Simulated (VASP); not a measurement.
# SiRu (Pm-3m) in VASP: further runs, part 3 of 5

VASP 6.6.1.

## Step 29: Equation of state, PBE, 12.77 Å³/atom

INCAR

```
  PREC = Accurate
  ENCUT = 250
  EDIFF = 1E-7
  ISMEAR = 1
  SIGMA = 0.15
  LREAL = False
  LASPH = True
  NELM = 100
  ALGO = Normal
  ISIF = 2
  LWAVE = False
  LCHARG = False
  GGA = PE
  ADDGRID = False
```

KPOINTS

```
Automatic mesh
0
Gamma
  10 10 10
```

POSCAR

```
SiRu
1.0
    2.9449984634      0.0000000000      0.0000000000
    0.0000000000      2.9449984634      0.0000000000
    0.0000000000      0.0000000000      2.9449984634
Ru Si
1 1
Direct
    0.0000000000      0.0000000000      0.0000000000
    0.5000000000      0.5000000000      0.5000000000
```

Launch:

```sh
$ cat potpaw_PBE.64/Ru_pv/POTCAR potpaw_PBE.64/Si/POTCAR > POTCAR
$ mpirun -np 1 vasp_std > vasp.out
```

Wall time 2.9 s (1 thread of Intel Xeon 6975P-C (Granite Rapids), shared host); peak memory 0.11 GiB.

These settings aren't checked as converged: the numbers below hold their error.

Results:

* Free energy: -15.8786 eV
* Band gap on the k mesh: none (metal or under the smearing width)

Caveat: the cutoff is under 1.25 times the usual one of these potentials, so pressure, stress and relaxed cells hold a basis-set (Pulay) error.

## Step 30: Equation of state, PBE, 12.03 Å³/atom

INCAR: that of step 29 with these lines changed.

```diff
@@ -1,3 +1,3 @@
   PREC = Accurate
-  ENCUT = 250
+  ENCUT = 300
   EDIFF = 1E-7
```

KPOINTS is that of step 29.

POSCAR

```
SiRu
1.0
    2.8866662573      0.0000000000      0.0000000000
    0.0000000000      2.8866662573      0.0000000000
    0.0000000000      0.0000000000      2.8866662573
Ru Si
1 1
Direct
    0.0000000000      0.0000000000      0.0000000000
    0.5000000000      0.5000000000      0.5000000000
```

Potentials or basis: VASP PAW PBE potentials, release 64 (Ru_pv, Si).

Launch:

```sh
$ cat potpaw_PBE.64/Ru_pv/POTCAR potpaw_PBE.64/Si/POTCAR > POTCAR
$ mpirun -np 1 vasp_std > vasp.out
```

It took 3.2 s on 1 thread of Intel Xeon 6975P-C (Granite Rapids), shared host; peak memory 0.12 GiB.

These settings aren't checked as converged: the numbers below hold their error.

Results:

| Property | Result |
| --- | --- |
| Free energy | -15.8488 eV |
| Pressure | 14.1 GPa |
| Band gap on the k mesh | none (metal or under the smearing width) |

Caveat: the cutoff is under 1.25 times the usual one of these potentials, so pressure, stress and relaxed cells hold a basis-set (Pulay) error.

## Step 31: Equation of state, PBE, 12.77 Å³/atom

INCAR is that of step 30.

KPOINTS is that of step 30.

POSCAR

```
SiRu
1.0
    2.9449984634      0.0000000000      0.0000000000
    0.0000000000      2.9449984634      0.0000000000
    0.0000000000      0.0000000000      2.9449984634
Ru Si
1 1
Direct
    0.0000000000      0.0000000000      0.0000000000
    0.5000000000      0.5000000000      0.5000000000
```

Launch:

```sh
$ cat potpaw_PBE.64/Ru_pv/POTCAR potpaw_PBE.64/Si/POTCAR > POTCAR
$ mpirun -np 1 vasp_std > vasp.out
```

Run time: 4.4 s. Hardware: 1 thread of Intel Xeon 6975P-C (Granite Rapids), shared host; peak memory 0.12 GiB.

The run converged, but some of its settings lie outside the range that counts as converged, so its numbers aren't taken as properties of the crystal.

What came out:

* Free energy: -15.9067 eV
* Pressure: -2.5 GPa
* Band gap on the k mesh: none (metal or under the smearing width)

Caveat: the cutoff is under 1.25 times the usual one of these potentials, so pressure, stress and relaxed cells hold a basis-set (Pulay) error.

## Step 32: Equation of state, PBE, 12.03 Å³/atom

INCAR: that of step 31 with these lines changed.

```diff
@@ -1,3 +1,3 @@
   PREC = Accurate
-  ENCUT = 300
+  ENCUT = 350
   EDIFF = 1E-7
```

KPOINTS is that of step 31.

POSCAR

```
SiRu
1.0
    2.8866662573      0.0000000000      0.0000000000
    0.0000000000      2.8866662573      0.0000000000
    0.0000000000      0.0000000000      2.8866662573
Ru Si
1 1
Direct
    0.0000000000      0.0000000000      0.0000000000
    0.5000000000      0.5000000000      0.5000000000
```

Launch:

```sh
$ cat potpaw_PBE.64/Ru_pv/POTCAR potpaw_PBE.64/Si/POTCAR > POTCAR
$ mpirun -np 1 vasp_std > vasp.out
```

Wall time 4.6 s (1 thread of Intel Xeon 6975P-C (Granite Rapids), shared host); peak memory 0.12 GiB.

These settings aren't checked as converged: the numbers below hold their error.

Results:

```yaml
Free_energy: -15.8563 eV
Pressure: 13.6 GPa
Band_gap_on_the_k_mesh: none (metal or under the smearing width)
```

## Step 33: Equation of state, PBE, 12.77 Å³/atom

INCAR is that of step 32.

KPOINTS is that of step 32.

POSCAR

```
SiRu
1.0
    2.9449984634      0.0000000000      0.0000000000
    0.0000000000      2.9449984634      0.0000000000
    0.0000000000      0.0000000000      2.9449984634
Ru Si
1 1
Direct
    0.0000000000      0.0000000000      0.0000000000
    0.5000000000      0.5000000000      0.5000000000
```

Potentials or basis: VASP PAW PBE potentials, release 64 (Ru_pv, Si).

Launch:

```sh
$ cat potpaw_PBE.64/Ru_pv/POTCAR potpaw_PBE.64/Si/POTCAR > POTCAR
$ mpirun -np 1 vasp_std > vasp.out
```

Wall time 4.6 s (1 thread of Intel Xeon 6975P-C (Granite Rapids), shared host); peak memory 0.12 GiB.

These settings aren't checked as converged: the numbers below hold their error.

What came out:

| Quantity | Value |
| --- | --- |
| Free energy | -15.9126 eV |
| Pressure | -3.1 GPa |
| Band gap on the k mesh | none (metal or under the smearing width) |

## Step 34: Equation of state, PBE, 12.03 Å³/atom

INCAR: that of step 33 with these lines changed.

```diff
@@ -1,3 +1,3 @@
   PREC = Accurate
-  ENCUT = 350
+  ENCUT = 250
   EDIFF = 1E-7
```

KPOINTS

```
Automatic mesh
0
Gamma
  12 12 12
```

POSCAR

```
SiRu
1.0
    2.8866662573      0.0000000000      0.0000000000
    0.0000000000      2.8866662573      0.0000000000
    0.0000000000      0.0000000000      2.8866662573
Ru Si
1 1
Direct
    0.0000000000      0.0000000000      0.0000000000
    0.5000000000      0.5000000000      0.5000000000
```

Launch:

```sh
$ cat potpaw_PBE.64/Ru_pv/POTCAR potpaw_PBE.64/Si/POTCAR > POTCAR
$ mpirun -np 1 vasp_std > vasp.out
```

Run time: 3.4 s. Hardware: 1 thread of Intel Xeon 6975P-C (Granite Rapids), shared host; peak memory 0.12 GiB.

These settings aren't checked as converged: the numbers below hold their error.

What came out:

```yaml
Free_energy: -15.8062 eV
Band_gap_on_the_k_mesh: none (metal or under the smearing width)
```

Caveat: the cutoff is under 1.25 times the usual one of these potentials, so pressure, stress and relaxed cells hold a basis-set (Pulay) error.

## Step 35: Equation of state, PBE, 12.77 Å³/atom

INCAR is that of step 34.

KPOINTS is that of step 34.

POSCAR

```
SiRu
1.0
    2.9449984634      0.0000000000      0.0000000000
    0.0000000000      2.9449984634      0.0000000000
    0.0000000000      0.0000000000      2.9449984634
Ru Si
1 1
Direct
    0.0000000000      0.0000000000      0.0000000000
    0.5000000000      0.5000000000      0.5000000000
```

Launch:

```sh
$ cat potpaw_PBE.64/Ru_pv/POTCAR potpaw_PBE.64/Si/POTCAR > POTCAR
$ mpirun -np 1 vasp_std > vasp.out
```

It took 3.5 s on 1 thread of Intel Xeon 6975P-C (Granite Rapids), shared host; peak memory 0.12 GiB.

The run converged, but some of its settings lie outside the range that counts as converged, so its numbers aren't taken as properties of the crystal.

What came out:

- Free energy: -15.8652 eV
- Band gap on the k mesh: none (metal or under the smearing width)

Caveat: the cutoff is under 1.25 times the usual one of these potentials, so pressure, stress and relaxed cells hold a basis-set (Pulay) error.

## Step 36: Equation of state, PBE, 12.03 Å³/atom

INCAR: that of step 35 with these lines changed.

```diff
@@ -1,3 +1,3 @@
   PREC = Accurate
-  ENCUT = 250
+  ENCUT = 400
   EDIFF = 1E-7
```

KPOINTS

```
Automatic mesh
0
Gamma
  10 10 10
```

POSCAR

```
SiRu
1.0
    2.8866662573      0.0000000000      0.0000000000
    0.0000000000      2.8866662573      0.0000000000
    0.0000000000      0.0000000000      2.8866662573
Ru Si
1 1
Direct
    0.0000000000      0.0000000000      0.0000000000
    0.5000000000      0.5000000000      0.5000000000
```

Potentials or basis: VASP PAW PBE potentials, release 64 (Ru_pv, Si).

Launch:

```sh
$ cat potpaw_PBE.64/Ru_pv/POTCAR potpaw_PBE.64/Si/POTCAR > POTCAR
$ mpirun -np 1 vasp_std > vasp.out
```

Run time: 5.3 s. Hardware: 1 thread of Intel Xeon 6975P-C (Granite Rapids), shared host; peak memory 0.13 GiB.

These settings aren't checked as converged: the numbers below hold their error.

What came out:

```
Free energy            : -15.8609 eV
Pressure               : 14.1 GPa
Band gap on the k mesh : none (metal or under the smearing width)
```

## Step 37: Equation of state, PBE, 12.77 Å³/atom

INCAR is that of step 36.

KPOINTS is that of step 36.

POSCAR

```
SiRu
1.0
    2.9449984634      0.0000000000      0.0000000000
    0.0000000000      2.9449984634      0.0000000000
    0.0000000000      0.0000000000      2.9449984634
Ru Si
1 1
Direct
    0.0000000000      0.0000000000      0.0000000000
    0.5000000000      0.5000000000      0.5000000000
```

Launch:

```sh
$ cat potpaw_PBE.64/Ru_pv/POTCAR potpaw_PBE.64/Si/POTCAR > POTCAR
$ mpirun -np 1 vasp_std > vasp.out
```

It took 8.4 s on 1 thread of Intel Xeon 6975P-C (Granite Rapids), shared host; peak memory 0.13 GiB.

The run converged, but some of its settings lie outside the range that counts as converged, so its numbers aren't taken as properties of the crystal.

What came out:

```yaml
Free_energy: -15.9160 eV
Pressure: -2.6 GPa
Band_gap_on_the_k_mesh: none (metal or under the smearing width)
```

## Step 38: Equation of state, PBE, 12.03 Å³/atom

INCAR: that of step 37 with these lines changed.

```diff
@@ -1,3 +1,3 @@
   PREC = Accurate
-  ENCUT = 400
+  ENCUT = 300
   EDIFF = 1E-7
```

KPOINTS

```
Automatic mesh
0
Gamma
  12 12 12
```

POSCAR

```
SiRu
1.0
    2.8866662573      0.0000000000      0.0000000000
    0.0000000000      2.8866662573      0.0000000000
    0.0000000000      0.0000000000      2.8866662573
Ru Si
1 1
Direct
    0.0000000000      0.0000000000      0.0000000000
    0.5000000000      0.5000000000      0.5000000000
```

Launch:

```sh
$ cat potpaw_PBE.64/Ru_pv/POTCAR potpaw_PBE.64/Si/POTCAR > POTCAR
$ mpirun -np 1 vasp_std > vasp.out
```

Wall time 3.6 s (1 thread of Intel Xeon 6975P-C (Granite Rapids), shared host); peak memory 0.12 GiB.

The run converged, but some of its settings lie outside the range that counts as converged, so its numbers aren't taken as properties of the crystal.

Results:

| Quantity | Value |
| --- | --- |
| Free energy | -15.8354 eV |
| Pressure | 13.9 GPa |
| Band gap on the k mesh | none (metal or under the smearing width) |

Caveat: the cutoff is under 1.25 times the usual one of these potentials, so pressure, stress and relaxed cells hold a basis-set (Pulay) error.

## Step 39: Equation of state, PBE, 12.77 Å³/atom

INCAR is that of step 38.

KPOINTS is that of step 38.

POSCAR

```
SiRu
1.0
    2.9449984634      0.0000000000      0.0000000000
    0.0000000000      2.9449984634      0.0000000000
    0.0000000000      0.0000000000      2.9449984634
Ru Si
1 1
Direct
    0.0000000000      0.0000000000      0.0000000000
    0.5000000000      0.5000000000      0.5000000000
```

Potentials or basis: VASP PAW PBE potentials, release 64 (Ru_pv, Si).

Launch:

```sh
$ cat potpaw_PBE.64/Ru_pv/POTCAR potpaw_PBE.64/Si/POTCAR > POTCAR
$ mpirun -np 1 vasp_std > vasp.out
```

Wall time 8.4 s (1 thread of Intel Xeon 6975P-C (Granite Rapids), shared host); peak memory 0.13 GiB.

These settings aren't checked as converged: the numbers below hold their error.

Results:

```yaml
Free_energy: -15.8924 eV
Pressure: -2.6 GPa
Band_gap_on_the_k_mesh: none (metal or under the smearing width)
```

Caveat: the cutoff is under 1.25 times the usual one of these potentials, so pressure, stress and relaxed cells hold a basis-set (Pulay) error.

## Step 40: Equation of state, PBE, 12.03 Å³/atom

INCAR: that of step 39 with these lines changed.

```diff
@@ -1,3 +1,3 @@
   PREC = Accurate
-  ENCUT = 300
+  ENCUT = 250
   EDIFF = 1E-7
```

KPOINTS

```
Automatic mesh
0
Gamma
  14 14 14
```

POSCAR

```
SiRu
1.0
    2.8866662573      0.0000000000      0.0000000000
    0.0000000000      2.8866662573      0.0000000000
    0.0000000000      0.0000000000      2.8866662573
Ru Si
1 1
Direct
    0.0000000000      0.0000000000      0.0000000000
    0.5000000000      0.5000000000      0.5000000000
```

Launch:

```sh
$ cat potpaw_PBE.64/Ru_pv/POTCAR potpaw_PBE.64/Si/POTCAR > POTCAR
$ mpirun -np 1 vasp_std > vasp.out
```

It took 4.2 s on 1 thread of Intel Xeon 6975P-C (Granite Rapids), shared host; peak memory 0.12 GiB.

These settings aren't checked as converged: the numbers below hold their error.

Results:

```
Free energy            : -15.8104 eV
Band gap on the k mesh : none (metal or under the smearing width)
```

Caveat: the cutoff is under 1.25 times the usual one of these potentials, so pressure, stress and relaxed cells hold a basis-set (Pulay) error.

## Step 41: Equation of state, PBE, 12.77 Å³/atom

INCAR is that of step 40.

KPOINTS is that of step 40.

POSCAR

```
SiRu
1.0
    2.9449984634      0.0000000000      0.0000000000
    0.0000000000      2.9449984634      0.0000000000
    0.0000000000      0.0000000000      2.9449984634
Ru Si
1 1
Direct
    0.0000000000      0.0000000000      0.0000000000
    0.5000000000      0.5000000000      0.5000000000
```

Launch:

```sh
$ cat potpaw_PBE.64/Ru_pv/POTCAR potpaw_PBE.64/Si/POTCAR > POTCAR
$ mpirun -np 1 vasp_std > vasp.out
```

It took 4.4 s on 1 thread of Intel Xeon 6975P-C (Granite Rapids), shared host; peak memory 0.12 GiB.

These settings aren't checked as converged: the numbers below hold their error.

Results:

```yaml
Free_energy: -15.8675 eV
Band_gap_on_the_k_mesh: none (metal or under the smearing width)
```

Caveat: the cutoff is under 1.25 times the usual one of these potentials, so pressure, stress and relaxed cells hold a basis-set (Pulay) error.

## Step 42: Equation of state, PBE, 12.03 Å³/atom

INCAR: that of step 41 with these lines changed.

```diff
@@ -1,3 +1,3 @@
   PREC = Accurate
-  ENCUT = 250
+  ENCUT = 500
   EDIFF = 1E-7
```

KPOINTS

```
Automatic mesh
0
Gamma
  10 10 10
```

POSCAR

```
SiRu
1.0
    2.8866662573      0.0000000000      0.0000000000
    0.0000000000      2.8866662573      0.0000000000
    0.0000000000      0.0000000000      2.8866662573
Ru Si
1 1
Direct
    0.0000000000      0.0000000000      0.0000000000
    0.5000000000      0.5000000000      0.5000000000
```

Potentials or basis: VASP PAW PBE potentials, release 64 (Ru_pv, Si).

Launch:

```sh
$ cat potpaw_PBE.64/Ru_pv/POTCAR potpaw_PBE.64/Si/POTCAR > POTCAR
$ mpirun -np 1 vasp_std > vasp.out
```

Run time: 6.1 s. Hardware: 1 thread of Intel Xeon 6975P-C (Granite Rapids), shared host; peak memory 0.15 GiB.

The run converged, but some of its settings lie outside the range that counts as converged, so its numbers aren't taken as properties of the crystal.

Results:

| Quantity | Value |
| --- | --- |
| Free energy | -15.8629 eV |
| Pressure | 14.7 GPa |
| Band gap on the k mesh | none (metal or under the smearing width) |

## Step 43: Equation of state, PBE, 12.77 Å³/atom

INCAR is that of step 42.

KPOINTS is that of step 42.

POSCAR

```
SiRu
1.0
    2.9449984634      0.0000000000      0.0000000000
    0.0000000000      2.9449984634      0.0000000000
    0.0000000000      0.0000000000      2.9449984634
Ru Si
1 1
Direct
    0.0000000000      0.0000000000      0.0000000000
    0.5000000000      0.5000000000      0.5000000000
```

Launch:

```sh
$ cat potpaw_PBE.64/Ru_pv/POTCAR potpaw_PBE.64/Si/POTCAR > POTCAR
$ mpirun -np 1 vasp_std > vasp.out
```

Wall time 6 s (1 thread of Intel Xeon 6975P-C (Granite Rapids), shared host); peak memory 0.15 GiB.

The run converged, but some of its settings lie outside the range that counts as converged, so its numbers aren't taken as properties of the crystal.

What came out:

```
Free energy            : -15.9178 eV
Pressure               : -2.1 GPa
Band gap on the k mesh : none (metal or under the smearing width)
```

## Step 44: Equation of state, PBE, 12.03 Å³/atom

INCAR: that of step 43 with these lines changed.

```diff
@@ -1,3 +1,3 @@
   PREC = Accurate
-  ENCUT = 500
+  ENCUT = 350
   EDIFF = 1E-7
```

KPOINTS

```
Automatic mesh
0
Gamma
  12 12 12
```

POSCAR

```
SiRu
1.0
    2.8866662573      0.0000000000      0.0000000000
    0.0000000000      2.8866662573      0.0000000000
    0.0000000000      0.0000000000      2.8866662573
Ru Si
1 1
Direct
    0.0000000000      0.0000000000      0.0000000000
    0.5000000000      0.5000000000      0.5000000000
```

Launch:

```sh
$ cat potpaw_PBE.64/Ru_pv/POTCAR potpaw_PBE.64/Si/POTCAR > POTCAR
$ mpirun -np 1 vasp_std > vasp.out
```

It took 6 s on 1 thread of Intel Xeon 6975P-C (Granite Rapids), shared host; peak memory 0.13 GiB.

These settings aren't checked as converged: the numbers below hold their error.

Results:

```yaml
Free_energy: -15.8432 eV
Pressure: 13.4 GPa
Band_gap_on_the_k_mesh: none (metal or under the smearing width)
```

## Step 45: Equation of state, PBE, 12.77 Å³/atom

INCAR is that of step 44.

KPOINTS is that of step 44.

POSCAR

```
SiRu
1.0
    2.9449984634      0.0000000000      0.0000000000
    0.0000000000      2.9449984634      0.0000000000
    0.0000000000      0.0000000000      2.9449984634
Ru Si
1 1
Direct
    0.0000000000      0.0000000000      0.0000000000
    0.5000000000      0.5000000000      0.5000000000
```

Potentials or basis: VASP PAW PBE potentials, release 64 (Ru_pv, Si).

Launch:

```sh
$ cat potpaw_PBE.64/Ru_pv/POTCAR potpaw_PBE.64/Si/POTCAR > POTCAR
$ mpirun -np 1 vasp_std > vasp.out
```

Run time: 6.4 s. Hardware: 1 thread of Intel Xeon 6975P-C (Granite Rapids), shared host; peak memory 0.13 GiB.

These settings aren't checked as converged: the numbers below hold their error.

Results:

```yaml
Free_energy: -15.8984 eV
Pressure: -3.1 GPa
Band_gap_on_the_k_mesh: none (metal or under the smearing width)
```

## Step 46: Equation of state, PBE, 12.03 Å³/atom

INCAR: that of step 45 with these lines changed.

```diff
@@ -1,3 +1,3 @@
   PREC = Accurate
-  ENCUT = 350
+  ENCUT = 400
   EDIFF = 1E-7
```

KPOINTS is that of step 45.

POSCAR

```
SiRu
1.0
    2.8866662573      0.0000000000      0.0000000000
    0.0000000000      2.8866662573      0.0000000000
    0.0000000000      0.0000000000      2.8866662573
Ru Si
1 1
Direct
    0.0000000000      0.0000000000      0.0000000000
    0.5000000000      0.5000000000      0.5000000000
```

Launch:

```sh
$ cat potpaw_PBE.64/Ru_pv/POTCAR potpaw_PBE.64/Si/POTCAR > POTCAR
$ mpirun -np 1 vasp_std > vasp.out
```

It took 8 s on 1 thread of Intel Xeon 6975P-C (Granite Rapids), shared host; peak memory 0.13 GiB.

The run converged, but some of its settings lie outside the range that counts as converged, so its numbers aren't taken as properties of the crystal.

Results:

| Property | Result |
| --- | --- |
| Free energy | -15.8476 eV |
| Pressure | 14.0 GPa |
| Band gap on the k mesh | none (metal or under the smearing width) |

## Step 47: Equation of state, PBE, 12.77 Å³/atom

INCAR is that of step 46.

KPOINTS is that of step 46.

POSCAR

```
SiRu
1.0
    2.9449984634      0.0000000000      0.0000000000
    0.0000000000      2.9449984634      0.0000000000
    0.0000000000      0.0000000000      2.9449984634
Ru Si
1 1
Direct
    0.0000000000      0.0000000000      0.0000000000
    0.5000000000      0.5000000000      0.5000000000
```

Launch:

```sh
$ cat potpaw_PBE.64/Ru_pv/POTCAR potpaw_PBE.64/Si/POTCAR > POTCAR
$ mpirun -np 1 vasp_std > vasp.out
```

It took 7.1 s on 1 thread of Intel Xeon 6975P-C (Granite Rapids), shared host; peak memory 0.13 GiB.

The run converged, but some of its settings lie outside the range that counts as converged, so its numbers aren't taken as properties of the crystal.

Results:

| Item | Value |
| --- | --- |
| Free energy | -15.9016 eV |
| Pressure | -2.6 GPa |
| Band gap on the k mesh | none (metal or under the smearing width) |

## Step 48: Equation of state, PBE, 12.03 Å³/atom

INCAR: that of step 47 with these lines changed.

```diff
@@ -4,3 +4,3 @@
   ISMEAR = 1
-  SIGMA = 0.15
+  SIGMA = 0.4
   LREAL = False
```

KPOINTS is that of step 47.

POSCAR

```
SiRu
1.0
    2.8866662573      0.0000000000      0.0000000000
    0.0000000000      2.8866662573      0.0000000000
    0.0000000000      0.0000000000      2.8866662573
Ru Si
1 1
Direct
    0.0000000000      0.0000000000      0.0000000000
    0.5000000000      0.5000000000      0.5000000000
```

Potentials or basis: VASP PAW PBE potentials, release 64 (Ru_pv, Si).

Launch:

```sh
$ cat potpaw_PBE.64/Ru_pv/POTCAR potpaw_PBE.64/Si/POTCAR > POTCAR
$ mpirun -np 1 vasp_std > vasp.out
```

Wall time 12 s (1 thread of Intel Xeon 6975P-C (Granite Rapids), shared host); peak memory 0.13 GiB.

These settings aren't checked as converged: the numbers below hold their error.

What came out:

- Free energy: -15.8485 eV
- Pressure: 14.0 GPa
- Band gap on the k mesh: none (metal or under the smearing width)

## Step 49: Equation of state, PBE, 12.77 Å³/atom

INCAR is that of step 48.

KPOINTS is that of step 48.

POSCAR

```
SiRu
1.0
    2.9449984634      0.0000000000      0.0000000000
    0.0000000000      2.9449984634      0.0000000000
    0.0000000000      0.0000000000      2.9449984634
Ru Si
1 1
Direct
    0.0000000000      0.0000000000      0.0000000000
    0.5000000000      0.5000000000      0.5000000000
```

Launch:

```sh
$ cat potpaw_PBE.64/Ru_pv/POTCAR potpaw_PBE.64/Si/POTCAR > POTCAR
$ mpirun -np 1 vasp_std > vasp.out
```

Run time: 11 s. Hardware: 1 thread of Intel Xeon 6975P-C (Granite Rapids), shared host; peak memory 0.13 GiB.

The run converged, but some of its settings lie outside the range that counts as converged, so its numbers aren't taken as properties of the crystal.

Results:

* Free energy: -15.9020 eV
* Pressure: -2.7 GPa
* Band gap on the k mesh: none (metal or under the smearing width)

(Continued in part 4 of 5.)
